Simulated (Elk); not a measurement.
# TePd (P6_3/mmc) in Elk: equation of state, part 2 of 2

Elk 11.2.3 (patched build).

**3. Equation of state, PBEsol, 20.32 Å³/atom (volume scaled by 0.96)**

The input, elk.in:

```
tasks
  0

xctype
  22

rgkmax
  10.0

gmaxvr
  20.0

lmaxapw
  10

lmaxo
  10

nrmtscf
  1.5

nxlo
  2

lorbcnd
  .true.

nempty
  8

epspot
  1e-06

epsengy
  1e-05

maxscl
  120

stype
  3

swidth
  0.001837466

tforce
  .true.

sppath
  './'

avec
  7.74028733118 0.00000000000 0.00000000000
  -3.87014366568 6.70328546149 0.00000000000
  0.00000000000 0.00000000000 10.57347744861

atoms
  2
  'Te.in'
  2
  0.6666666667 0.3333333333 0.7500000000   0.000 0.000 0.000
  0.3333333333 0.6666666667 0.2500000000   0.000 0.000 0.000
  'Pd.in'
  2
  0.0000000000 0.0000000000 0.5000000000   0.000 0.000 0.000
  0.0000000000 0.0000000000 0.0000000000   0.000 0.000 0.000

ngridk
  7 7 5
```

The input, Te.in:

```
 'Te'                                       : spsymb
 'tellurium'                                : spname
  -52.0000                                  : spzn
   232600.5708                              : spmass
  0.277350E-06    2.4700    40.9670    600    : rminsp, rmt, rmaxsp, nrmt
  17                                        : nstsp
   1   0   1   2.00000  T                   : nsp, lsp, ksp, occsp, spcore
   2   0   1   2.00000  T
   2   1   1   2.00000  T
   2   1   2   4.00000  T
   3   0   1   2.00000  T
   3   1   1   2.00000  T
   3   1   2   4.00000  T
   3   2   2   4.00000  T
   3   2   3   6.00000  T
   4   0   1   2.00000  T
   4   1   1   2.00000  T
   4   1   2   4.00000  T
   4   2   2   4.00000  F
   4   2   3   6.00000  F
   5   0   1   2.00000  F
   5   1   1   2.00000  F
   5   1   2   2.00000  F
   1                                        : apword
    0.1500   0  F                           : apwe0, apwdm, apwve
   0                                        : nlx
   5                                        : nlorb
   0   2                                    : lorbl, lorbord
    0.1500   0  F                           : lorbe0, lorbdm, lorbve
    0.1500   1  F
   1   2                                    : lorbl, lorbord
    0.1500   0  F                           : lorbe0, lorbdm, lorbve
    0.1500   1  F
   2   2                                    : lorbl, lorbord
    0.1500   0  F                           : lorbe0, lorbdm, lorbve
    0.1500   1  F
   2   2                                    : lorbl, lorbord
    0.1500   0  F                           : lorbe0, lorbdm, lorbve
   -1.5022   0  T
   0   2                                    : lorbl, lorbord
    0.1500   0  F                           : lorbe0, lorbdm, lorbve
   -0.5594   0  T
```

The input, Pd.in:

```
 'Pd'                                       : spsymb
 'palladium'                                : spname
  -46.0000                                  : spzn
   193991.7927                              : spmass
  0.294884E-06    2.4700    40.2224    500    : rminsp, rmt, rmaxsp, nrmt
  14                                        : nstsp
   1   0   1   2.00000  T                   : nsp, lsp, ksp, occsp, spcore
   2   0   1   2.00000  T
   2   1   1   2.00000  T
   2   1   2   4.00000  T
   3   0   1   2.00000  T
   3   1   1   2.00000  T
   3   1   2   4.00000  T
   3   2   2   4.00000  T
   3   2   3   6.00000  T
   4   0   1   2.00000  F
   4   1   1   2.00000  F
   4   1   2   4.00000  F
   4   2   2   4.00000  F
   4   2   3   6.00000  F
   1                                        : apword
    0.1500   0  F                           : apwe0, apwdm, apwve
   0                                        : nlx
   6                                        : nlorb
   0   2                                    : lorbl, lorbord
    0.1500   0  F                           : lorbe0, lorbdm, lorbve
    0.1500   1  F
   1   2                                    : lorbl, lorbord
    0.1500   0  F                           : lorbe0, lorbdm, lorbve
    0.1500   1  F
   2   2                                    : lorbl, lorbord
    0.1500   0  F                           : lorbe0, lorbdm, lorbve
    0.1500   1  F
   0   2                                    : lorbl, lorbord
    0.1500   0  F                           : lorbe0, lorbdm, lorbve
   -3.1379   0  T
   1   2                                    : lorbl, lorbord
    0.1500   0  F                           : lorbe0, lorbdm, lorbve
   -1.8352   0  T
   2   2                                    : lorbl, lorbord
    0.1500   0  F                           : lorbe0, lorbdm, lorbve
   -0.1522   0  T
```

Potentials or basis: APW+lo converged.

Run with:

```bash
> OMP_NUM_THREADS=4 elk
```

The run converged. Its results:

| Item | Value |
| --- | --- |
| Free energy | -644293.1979 eV |
| Band gap on the k mesh | none (metal or under the smearing width) |
| Density of states at the Fermi level | 2.03 states/eV per cell |

Caveat: some core charge leaks from the spheres.

**4. Equation of state, PBEsol, 20.75 Å³/atom (volume scaled by 0.98)**

Edit elk.in of step 3 so:

```diff
@@ -52,5 +52,5 @@
 avec
-  7.74028733118 0.00000000000 0.00000000000
-  -3.87014366568 6.70328546149 0.00000000000
-  0.00000000000 0.00000000000 10.57347744861
+  7.79367031011 0.00000000000 0.00000000000
+  -3.89683515505 6.74951647730 0.00000000000
+  0.00000000000 0.00000000000 10.64640028694
```

Te.in is that of step 3.

Pd.in is that of step 3.

Run with:

```bash
> OMP_NUM_THREADS=4 elk
```

Results (log left out):

| Item | Value |
| --- | --- |
| Free energy | -644293.2300 eV |
| Band gap on the k mesh | none (metal or under the smearing width) |
| Density of states at the Fermi level | 2.03 states/eV per cell |

Caveat: some core charge leaks from the spheres.

**5. Equation of state, PBEsol, 21.17 Å³/atom**

Edit elk.in of step 4 so:

```diff
@@ -52,5 +52,5 @@
 avec
-  7.79367031011 0.00000000000 0.00000000000
-  -3.89683515505 6.74951647730 0.00000000000
-  0.00000000000 0.00000000000 10.64640028694
+  7.84633184206 0.00000000000 0.00000000000
+  -3.92316592103 6.79512270183 0.00000000000
+  0.00000000000 0.00000000000 10.71833760626
```

Te.in is that of step 4.

Pd.in is that of step 4.

Potentials or basis: APW+lo converged.

Run with:

```bash
> OMP_NUM_THREADS=4 elk
```

INFO.OUT:

```text
┌─────────────────────────┐
│ Elk code version 11.2.3 │
└─────────────────────────┘

All units are atomic (Hartree, Bohr, etc.)

┌─────────────────────────────────────────────────┐
│ Ground-state run starting from atomic densities │
└─────────────────────────────────────────────────┘

Lattice vectors :
   7.846331842       0.000000000       0.000000000
  -3.923165921       6.795122702       0.000000000
   0.000000000       0.000000000       10.71833761

Reciprocal lattice vectors :
  0.8007799611      0.4623305261      -0.000000000
   0.000000000      0.9246610522       0.000000000
   0.000000000      -0.000000000      0.5862089382

Unit cell volume      :    571.4673299
Brillouin zone volume :   0.4340584325

Muffin-tin inner radius fraction :   0.1000000000E-01

Nuclei treated as point charges
[... 278 lines left out ...]
  species : 1 (Te)
   atom 1                    :    49.53136245     (  0.8278651643E-03)
   atom 2                    :    49.53136245     (  0.8278651643E-03)
  species : 2 (Pd)
   atom 1                    :    44.83057398     ( -0.2328155368E-05)
   atom 2                    :    44.83057398     ( -0.2328155368E-05)
 total in muffin-tins        :    188.7238729
 total calculated charge     :    195.9983544
 total charge                :    196.0000000
 error                       :   0.1645626615E-02

┌──────────────────────────────┐
│ Self-consistent loop stopped │
└──────────────────────────────┘

Warning : core states of species 1 leak from the muffin-tin :   0.8278651643E-03

Wrote STATE.OUT

Warning : forces can be off the total's slope at a low rgkmax or by a GGA

Forces :
 species :    1 (Te)
  atom :    1
   Hellmann-Feynman          :    -0.00000000    0.00000000   -0.00000000
   IBS                       :     0.00000000   -0.00000000    0.00000000
   total force               :     0.00000000    0.00000000   -0.00000000
   total magnitude           :     0.00000000
  atom :    2
   Hellmann-Feynman          :    -0.00000000   -0.00000000    0.00000000
   IBS                       :     0.00000000    0.00000000   -0.00000000
   total force               :    -0.00000000    0.00000000    0.00000000
   total magnitude           :     0.00000000
 species :    2 (Pd)
  atom :    1
   Hellmann-Feynman          :    -0.00000000   -0.00000000    0.00000000
   IBS                       :     0.00000000    0.00000000   -0.00000000
   total force               :     0.00000000   -0.00000000    0.00000000
   total magnitude           :     0.00000000
  atom :    2
   Hellmann-Feynman          :    -0.00000000    0.00000000   -0.00000000
   IBS                       :     0.00000000   -0.00000000    0.00000000
   total force               :     0.00000000   -0.00000000    0.00000000
   total magnitude           :     0.00000000
```

stdout:

```text
┌─────────────────────────────────┐
│ Elk code version 11.2.3 started │
└─────────────────────────────────┘

Info(readinput): the functional depends on the density's gradient
 twice the muffin-tin radial points are taken where nrmtscf is not given

┌──────────────────┐
│ Current task : 0 │
└──────────────────┘

Info(findsymcrys): atomic basis shift (lattice) :
  0.5000000000       0.000000000      0.5000000000
See GEOMETRY.OUT for new atomic positions

┌──────────────────┐
│ Elk code stopped │
└──────────────────┘
```

What came out:

```
Free energy                          : -644293.2352 eV
Band gap on the k mesh               : none (metal or under the smearing width)
Density of states at the Fermi level : 2.04 states/eV per cell
```

Caveat: some core charge leaks from the spheres.

**6. Equation of state, PBEsol, 21.59 Å³/atom (volume scaled by 1.02)**

Edit elk.in of step 5 so:

```diff
@@ -52,5 +52,5 @@
 avec
-  7.84633184206 0.00000000000 0.00000000000
-  -3.92316592103 6.79512270183 0.00000000000
-  0.00000000000 0.00000000000 10.71833760626
+  7.89829581903 0.00000000000 0.00000000000
+  -3.94914790951 6.84012482590 0.00000000000
+  0.00000000000 0.00000000000 10.78932204329
```

Te.in is that of step 5.

Pd.in is that of step 5.

Potentials or basis: APW+lo converged.

Run with:

```bash
> OMP_NUM_THREADS=4 elk
```

Results (log left out):

```
Free energy                          : -644293.2163 eV
Band gap on the k mesh               : none (metal or under the smearing width)
Density of states at the Fermi level : 2.06 states/eV per cell
```

Caveat: some core charge leaks from the spheres.

**7. Equation of state, PBEsol, 22.02 Å³/atom (volume scaled by 1.04)**

Edit elk.in of step 6 so:

```diff
@@ -52,5 +52,5 @@
 avec
-  7.89829581903 0.00000000000 0.00000000000
-  -3.94914790951 6.84012482590 0.00000000000
-  0.00000000000 0.00000000000 10.78932204329
+  7.94958489127 0.00000000000 0.00000000000
+  -3.97479244564 6.88454246543 0.00000000000
+  0.00000000000 0.00000000000 10.85938453905
```

Te.in is that of step 6.

Pd.in is that of step 6.

Run with:

```bash
> OMP_NUM_THREADS=4 elk
```

It converged, with:

```yaml
Free_energy: -644293.1764 eV
Band_gap_on_the_k_mesh: none (metal or under the smearing width)
Density_of_states_at_the_Fermi_level: 2.09 states/eV per cell
```

Caveat: some core charge leaks from the spheres.

**8. Equation of state, PBEsol, 22.44 Å³/atom (volume scaled by 1.06)**

Edit elk.in of step 7 so:

```diff
@@ -52,5 +52,5 @@
 avec
-  7.94958489127 0.00000000000 0.00000000000
-  -3.97479244564 6.88454246543 0.00000000000
-  0.00000000000 0.00000000000 10.85938453905
+  8.00022055518 0.00000000000 0.00000000000
+  -4.00011027759 6.92839423667 0.00000000000
+  0.00000000000 0.00000000000 10.92855445840
```

Te.in is that of step 7.

Pd.in is that of step 7.

Run with:

```bash
> OMP_NUM_THREADS=4 elk
```

Results (log left out):

* Free energy: -644293.1180 eV
* Band gap on the k mesh: none (metal or under the smearing width)
* Density of states at the Fermi level: 2.13 states/eV per cell

Caveat: some core charge leaks from the spheres.

**9. Equation of state, PBEsol**

Potentials or basis: APW+lo converged.

This step only gathers the single runs of the series.

What came out:

```
Equilibrium volume                        : 21.04 Å³/atom
Bulk modulus at fixed shape and positions : 116 GPa
Pressure derivative of the bulk modulus   : 5.1
```

Energy against volume, from the lowest point:
```
volume (Å³/atom)  energy (meV/atom)
          19.900              24.97
          20.324               9.31
          20.747               1.29
          21.171               0.00
          21.594               4.71
          22.018              14.69
          22.441              29.30
```

Caveat: the cell was scaled at fixed shape and fractional positions, which overstates the stiffness of a crystal with free parameters, most of all of layers and chains. Spin-orbit coupling is left out, which matters for the levels of Te.
